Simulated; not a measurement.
ZrSnTe:

```
Te Sn Zr
1.0
     4.09708    0.00000    0.00000
     0.00000    4.09708    0.00000
     0.00000    0.00000    8.78584
Te Sn Zr
2 2 2
Direct
  0.00000 0.50000 0.38059
  0.50000 0.00000 0.61941
  0.50000 0.50000 0.00000
  0.00000 0.00000 0.00000
  0.00000 0.50000 0.73643
  0.50000 0.00000 0.26357
```

The cell comes from a database or a generator and needn't be the stable form of this composition.

| Quantity | Value |
| --- | --- |
| Program | unnamed code |
| Task | relaxation of cell and atoms |
| Functional | PBEsol |
| Potentials or basis | built-in PAW earlier set |
| Cutoff | 640 eV (not typed: the program's choice for these potentials) |
| k mesh | 7 × 7 × 3 |
| Occupations | fermi-dirac, width 0.05 eV |
| Spin | no spin polarisation |

At the start: volume 24.58 Å³/atom.

Task: Where does the relaxation end?

Result: It ends after 5 steps and the volume is 23.66 Å³/atom (-3.7 %); space group P4/nmm (No. 129, to 0.05 Å).

Step by step:
```
step  energy change (eV)  largest force (eV/Å)  volume (Å³)
   1              0.0000                0.0505       147.48
   2             -0.0580                0.0150       142.41
   3             -0.0584                0.0343       141.90
   4             -0.0586                0.0017       141.97
   5             -0.0585                0.0017       141.97
```

Final structure:
```yaml
crystal:
  lattice:
    - [4.04391, 0.00000, 0.00000]
    - [0.00000, 4.04391, 0.00000]
    - [0.00000, 0.00000, 8.68166]
  atoms:
    - { symbol: Te, position: [0.00000, 0.50000, 0.38172] }
    - { symbol: Te, position: [0.50000, 0.00000, 0.61828] }
    - { symbol: Sn, position: [0.50000, 0.50000, 0.00000] }
    - { symbol: Sn, position: [0.00000, 0.00000, 0.00000] }
    - { symbol: Zr, position: [0.00000, 0.50000, 0.73555] }
    - { symbol: Zr, position: [0.50000, 0.00000, 0.26445] }
```

Caveat: the plane-wave basis is chosen anew once the cell has moved, so the energies of steps on either side of that aren't comparable; the PAW data sets come from PBE, with cores solved anew for the run's functional, which leaves a small shift of forces and pressure.

Cost: the PBEsol cell relaxation behind this (6 atoms in its input) took 63 s of wall time on 2 threads of Arm Neoverse V2, with a peak memory of 0.72 GiB. Command: `dft run input.yaml --threads 2 --pin off --max-ram 5632MiB --backend cpu --events-out ev --progress --plain --runs-dir out`. The host was shared with other jobs. The program was a development build.
